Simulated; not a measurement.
## CeO2: equation of state with r2SCAN

**What was measured.**

“Atomistic and experimental study on thermal conductivity of bulk and porous cerium dioxide”, 2019, pmc:6474893 quotes, for a bulk crystal of CeO2 at 300 K: bulk modulus 204 GPa.

CeO2:

```
CELL_PARAMETERS angstrom
0.00000 2.70365 2.70365
2.70365 0.00000 2.70365
2.70365 2.70365 0.00000
ATOMIC_POSITIONS crystal
Ce 0.00000 0.00000 0.00000
O 0.75000 0.75000 0.75000
O 0.25000 0.25000 0.25000
```

| Item | Value |
| --- | --- |
| Program | unnamed code |
| Task | equation of state |
| Functional | r2SCAN |
| Potentials or basis | built-in PAW |
| Cutoff | 500 eV |
| Density cutoff | 2000 eV |
| k mesh | 9 × 9 × 9 |
| Occupations | fermi-dirac, width 0.05 eV |
| Spin | collinear spin, ferromagnetic start |
| Starting moments | [1.0, 0.0, 0.0] μB |

| Item | Value |
| --- | --- |
| Equilibrium volume | 13.40 Å³/atom |
| Bulk modulus | 191 GPa |
| Pressure derivative of the bulk modulus | 4.4 |

Energy against volume, from the lowest point:
```
volume (Å³/atom)  energy (meV/atom)
          12.385              52.47
          12.648              27.59
          12.912              11.11
          13.175               2.17
          13.439               0.00
          13.702               3.94
          13.966              13.35
```

All runs of the series together: 22 s on 2 threads of AMD EPYC 9R45 96-Core Processor (Zen 5), on a shared host.

A measured bulk modulus of CeO2 is 204 GPa (300 K; quoted in “Atomistic and experimental study on thermal conductivity of bulk and porous cerium dioxide”, 2019, pmc:6474893); the calculated 191 GPa misses it by -6.1 %. The fit is for a static lattice scaled at fixed shape and fixed fractional positions. The cell as given is a measured one (13.18 Å³/atom); r2SCAN puts the equilibrium volume +1.7 % from it, thermal expansion not counted.

Caveat: the magnetic or orbital state may not be the lowest; the PAW data sets were made with another functional, which shifts forces and pressure a little; without U or exact exchange the f levels are misplaced, which can shift volumes. The state reached can hang on the start; a lower one may exist.
